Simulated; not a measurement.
All numbers below come from DFT PBE, scalar-relativistic, plane waves, PAW. All cells share a 420 eV cutoff and Γ-centred k meshes spaced at most about 0.3 Å⁻¹ (about 0.25 or finer for metals, 2π included). No spin polarisation.

Each guess is relaxed in cell and atoms at zero pressure, on a coarse mesh first where it starts far from rest and then on a converged one. The steps can't lower the symmetry of the start, but it can rise. Energies are static (0 K, no zero-point motion).

Two unrelaxed guesses for Ca2GeN2:

A.

```yaml
crystal:
  lattice:
    - [2.90105, -3.49083, 0.00000]
    - [2.90105, 3.49083, 0.00000]
    - [0.00000, 0.00000, 5.13244]
  atoms:
    - { symbol: Ca, position: [0.72523, 0.27477, 0.00000] }
    - { symbol: Ca, position: [0.27477, 0.72523, 0.00000] }
    - { symbol: Ge, position: [0.50000, 0.50000, 0.50000] }
    - { symbol: N, position: [0.00000, 0.50000, 0.50000] }
    - { symbol: N, position: [0.50000, 0.00000, 0.50000] }
```

B.

```yaml
crystal:
  lattice:
    - [3.90119, -3.95402, 0.00000]
    - [3.90119, 3.95402, 0.00000]
    - [0.00000, 0.00000, 3.77743]
  atoms:
    - { symbol: Ca, position: [0.22600, 0.22600, 0.50000] }
    - { symbol: Ca, position: [0.77400, 0.77400, 0.50000] }
    - { symbol: Ge, position: [0.00000, 0.00000, 0.00000] }
    - { symbol: N, position: [0.75000, 0.25000, 0.00000] }
    - { symbol: N, position: [0.25000, 0.75000, 0.00000] }
```

Question: Where do they end, and which end is lower?

Answer: A ends lower, by 26 meV/atom. A: Cmmm at 20.8 Å³/atom → Cmmm at 16.9 Å³/atom; B: Cmmm at 23.3 Å³/atom → Cmmm at 17.6 Å³/atom. Counting N atoms around Ca and Ge (those within 1.25 times the shortest such distance or 1.15 times the sum of covalent radii, 1.27 where that leaves under three; the shortest distance is added where it exceeds 1.18 times the sum of covalent radii), the end of A has Ca 4, Ge 4 from 2.5 Å and the end of B has Ca 4, Ge 2. End of A. Conventional cell: a = 6.180 Å, b = 7.745 Å, c = 3.534 Å. Ca is surrounded by 4 N at 2.38 Å and 2 Ge at 2.95 Å; Ge is surrounded by 4 N at 2.48 Å and 4 Ca at 2.95 Å; N has 4 Ca at 2.38 Å and 2 Ge at 2.48 Å. End of B. Conventional cell: a = 6.394 Å, b = 8.388 Å, c = 3.278 Å. Ca is surrounded by 4 N at 2.48 Å and 1 Ca at 2.68 Å; around Ge lie 2 N at 1.90 Å; around N lie 1 Ge at 1.90 Å and 4 Ca at 2.48 Å.

Ends held by symmetry can be saddle points. Neither end is the lowest form computed: that has space group P4_2/mbc (No. 135), is reached from a Materials Project cell and lies 0.75 eV/atom below the better end. For metals, differences of a few meV/atom aren't resolved. Some structure types and database cells were kept out of the candidates from the start, so a known form may be missing.
